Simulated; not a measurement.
A (001) slab of ZrSi (Cmcm (No. 63)), 5 planes, outer planes ZrSi (top) and ZrSi (bottom), with 10 atoms (Zr5Si5) in a surface cell of A = 18.785 Å², as cut from the bulk:

```
CELL_PARAMETERS angstrom
3.77154 0.00000 0.00000
-1.88577 4.98073 0.00000
0.00000 0.00000 22.54019
ATOMIC_POSITIONS crystal
Zr 0.64513 0.29027 0.33274
Si 0.92141 0.84281 0.33274
Zr 0.35487 0.70973 0.41637
Si 0.07859 0.15719 0.41637
Zr 0.64513 0.29027 0.50000
Si 0.92141 0.84281 0.50000
Zr 0.35487 0.70973 0.58363
Si 0.07859 0.15719 0.58363
Zr 0.64513 0.29027 0.66726
Si 0.92141 0.84281 0.66726
```

Level of theory: DFT PBE, scalar-relativistic, plane waves, PAW. Cutoff 420 eV; k points 10×7×1 on the computed 10-atom cell (Γ-centred); Gaussian smearing, width 0.10 eV; no spin polarisation. The cell repeats along c with a dipole correction in the vacuum.

Against the same 10 atoms in the bulk, the slab as cut lies 4.486 eV higher and the relaxed slab 4.146 eV higher.

Q: Work out the surface energy before and after relaxation.

A: The slab has two faces, so γ = (E_slab − N·E_bulk)/(2A), the mean of both. As cut: 4.486/(2 × 18.785) = 0.1194 eV/Å², and 1 eV/Å² = 16.02 J/m², so γ = 1.91 J/m². Relaxed: 4.146/(2 × 18.785) = 0.1104 eV/Å² = 1.77 J/m². Relaxation recovers 8 % of the cost of cutting.

Q: What is the ideal work of this cut, per area?

A: Griffith's ideal work is 2γ: 3.83 J/m² if the new faces stay rigid, 3.54 J/m² if they relax. One thickness was run, 5 planes, so γ can still shift with it.

Cutting ZrSi across (001) is costly, and relaxation returns only a small part of that cost. The structure explains why: silicon forms zigzag chains along c, so this cut runs across them and severs a covalent Si–Si bond in every chain, along with Zr–Si and Zr–Zr contacts between the planes. Small shifts of the outer atoms can strengthen the remaining back bonds but cannot replace the lost chain neighbour, which probably accounts for the modest gain from 1.91 to 1.77 J/m².

Each plane contains Zr and Si in the bulk ratio, so the cut leaves neither a polar termination nor a dependence on the chemical potential of either element. The two faces as cut are also mirror images across the middle plane, so the mean surface energy is that of each face, not a compromise between unlike terminations. The result does not make (001) the preferred cleavage plane, since a cut running between the chains would leave the Si–Si bonds intact and might cost less.

Wall times, where recorded: PBE single point (2 runs, 4 to 10 atoms), 9.4 to 38 s each on one thread of Intel Xeon 6975P-C (Granite Rapids); PBE cell relaxation (4 atoms), 2 min on one thread of Intel Xeon Platinum 8488C (Sapphire Rapids); PBE relaxation (10 atoms), 3.9 min on one thread of Intel Xeon 6975P-C (Granite Rapids). Launch command: `dft run input.yaml --threads 1 --pin off --max-ram 2560MiB --backend cpu --events-out ev --progress --plain --runs-dir out`. Each time covers all that its run computed. The hosts were shared, and the program was a development build.
